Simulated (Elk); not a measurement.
## Momentum density of MgTl (Pm-3m)

```
Mg Tl
1.0
     3.62800    0.00000    0.00000
     0.00000    3.62800    0.00000
     0.00000    0.00000    3.62800
Mg Tl
1 1
Cartesian
  0.0000 0.0000 0.0000
  1.8140 1.8140 1.8140
```

Level of theory, where no other is named: PBEsol, all-electron APW+lo in Elk 11.2.3 with local patches, scalar-relativistic. k mesh 8×8×8, Fermi-Dirac smearing of 0.027 eV, RKmax 7.5. Cell and positions are as listed in the database, not relaxed.

The momentum density of the 29 electrons in bands (cores left out) is summed up to 8 bohr⁻¹ and integrated over planes: J(p) = ∬ ρ(p) d²p⊥, in electrons a cell per bohr⁻¹, impulse approximation, no correlation correction.

**Question.** What are the directional profiles (Cartesian directions)?

**Answer.** 

```csv
p (bohr⁻¹),J[100],J[110],J[111]
0.00,10.003,9.999,9.923
0.25,9.564,9.580,9.638
0.50,8.041,8.117,8.072
0.75,5.995,5.938,5.936
1.00,5.077,5.106,5.097
1.25,4.509,4.486,4.508
1.50,3.805,3.782,3.808
1.75,3.041,3.090,3.054
2.00,2.419,2.414,2.398
2.25,1.863,1.843,1.855
2.50,1.380,1.381,1.393
2.75,1.000,1.007,1.014
3.00,0.749,0.747,0.737
3.25,0.559,0.555,0.554
3.50,0.418,0.419,0.421
3.75,0.325,0.327,0.327
4.00,0.264,0.262,0.262
```

**Question.** How many electrons have |p| along the first direction under 4 bohr⁻¹?

**Answer.** Twice the area under J[100] is 26.94 (the cutoff trims the planes, and the coarse grid in p adds an error of a per cent or so) of 29; the rest lies at higher momentum, in the tails that orthogonality to the cores and any tightly bound shells give, or beyond the cutoff.

Known limits: no spin-orbit coupling on heavy atoms; this read-out of Elk was held against a second program or published values on a few crystals only; momentum cutoff trims the tails of tight shells; anisotropy of a metal carries mesh noise.

The Elk run behind this (2 atoms in its input, one SCF iteration) took 82 s (wall time) on one thread of Arm Neoverse V1. Launch command: `OMP_NUM_THREADS=1 elk`. The host was shared with other jobs, which can slow a run.
